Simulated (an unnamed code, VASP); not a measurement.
This is a calculation of TaS2 for the unnamed code.

File input.yaml:

```yaml
crystal:
  lattice:
    - [3.35, 0.0, 0.0]
    - [-1.675, 2.9011851027, 0.0]
    - [0.0, 0.0, 5.86]
  atoms:
    - { symbol: Ta, position: [0.0, 0.0, 0.0] }
    - { symbol: S, position: [0.6666666667, 0.3333333333, 0.75] }
    - { symbol: S, position: [0.3333333333, 0.6666666667, 0.25] }
hamiltonian:
  xc: rpbe
  pseudopotentials: { kind: paw }
kpoints:
  mp_grid: { grid: [9, 9, 5] }
scf:
  occupations: { method: fermi_dirac, width: 0.05 }
output:
  forces: true
  stress: true
  eigenvalues: true
relax:
  f_tol: 0.01
  max_steps: 40
  cell: { stress_tol: 0.05 }
```

Potentials or basis: unnamed-code PAW.

Launch:

```bash
$ dft run input.yaml --threads 2 --pin off --max-ram 5632MiB --backend cpu --events-out ev --progress --plain --runs-dir out
```

Question: Set up the same calculation for VASP 6.6.1. Potentials there: VASP PAW PBE potentials, release 64 (Ta_pv, S).

Answer: As run (the cutoff follows the program's own potentials):

The input INCAR:

```
ALGO     = Normal         # electronic algorithm
EDIFF    = 1E-7           # SCF threshold, eV
EDIFFG   = -0.02          # ionic threshold
ENCUT    = 600            # plane-wave cutoff, eV
GGA      = RP             # functional
IBRION   = 2              # ionic algorithm
ISIF     = 3              # what is computed and relaxed
ISMEAR   = -1             # smearing method
LASPH    = T              # aspherical terms in the spheres
LCHARG   = F              # write CHGCAR
LREAL    = F              # projectors in reciprocal space
LWAVE    = F              # write WAVECAR
NELM     = 100            # most SCF steps
NSW      = 60             # ionic steps
PREC     = Accurate       # precision mode
SIGMA    = 0.05           # smearing width, eV
```

File KPOINTS:

```
k-points
0
Gamma
  9 9 5
```

Contents of POSCAR:

```
TaS2
1.0
    3.3500000000      0.0000000000      0.0000000000
   -1.6750000000      2.9011851027      0.0000000000
    0.0000000000      0.0000000000      5.8600000000
Ta S
1 2
Direct
    0.0000000000      0.0000000000      0.0000000000
    0.6666666667      0.3333333333      0.7500000000
    0.3333333333      0.6666666667      0.2500000000
```

Potentials or basis: VASP PAW PBE potentials, release 64 (Ta_pv, S).

Launch:

```sh
$ cat potpaw_PBE.64/Ta_pv/POTCAR potpaw_PBE.64/S/POTCAR > POTCAR
$ mpirun -np 1 vasp_std > vasp.out
```

Both were run:

|  | VASP | unnamed code | unnamed code less VASP |
| --- | --- | --- | --- |
| gap on the k mesh at the Fermi level, each at its own relaxed structure (eV) | none | none | - |
| relaxed volume (Å³/atom) | 25.28 | 25.97 | +0.691 |
| relaxed cell length with the largest relative difference (Å) | 7.558 | 7.747 | +0.1894 |
| energy change over the relaxation (meV/atom) | -96 | -99 | -2.4 |

A gap of «none» marks a metal or a gap that the smearing closes. The two sets of potentials don't hold the same shells in valence.

Caveats: the volume moved by over 15 %; this functional lacks dispersion, which binds the layers, so the pressure and a relaxed spacing across them are unreliable, and here the layers came unbound; the PAW data sets were made with another functional, which shifts forces and pressure a little (VASP); the volume moved by +33 % from the deposited cell, more than functionals usually miss (VASP); the plane-wave basis is chosen anew once the cell has moved, so the energies of steps on either side of that aren't comparable (unnamed code); the volume moved by +37 % from the deposited cell, more than functionals usually miss (unnamed code); the PAW data sets come from PBE, with cores solved anew for the run's functional, which leaves a small shift of forces and pressure (unnamed code). Zero-point motion and thermal expansion aren't in these numbers. The runs have no spin-orbit coupling, so splittings on Ta are missing.

Time and hardware:

|  | unnamed code | VASP |
| --- | --- | --- |
| wall time | 31 s | not given |
| run on | 2 threads | 1 core |
| processor | Intel Xeon at 2.7 GHz | AMD EPYC 9R45 (Zen 5) |
| launch command | `dft run input.yaml --threads 2 --pin off --max-ram 5632MiB --backend cpu --events-out ev --progress --plain --runs-dir out` | `mpirun -np 1 vasp_std > vasp.out` |

Each time is that of a single run on a host shared with other jobs, which can slow it. The unnamed code's time covers its whole relaxation, of 14 steps. The unnamed code was a development build.
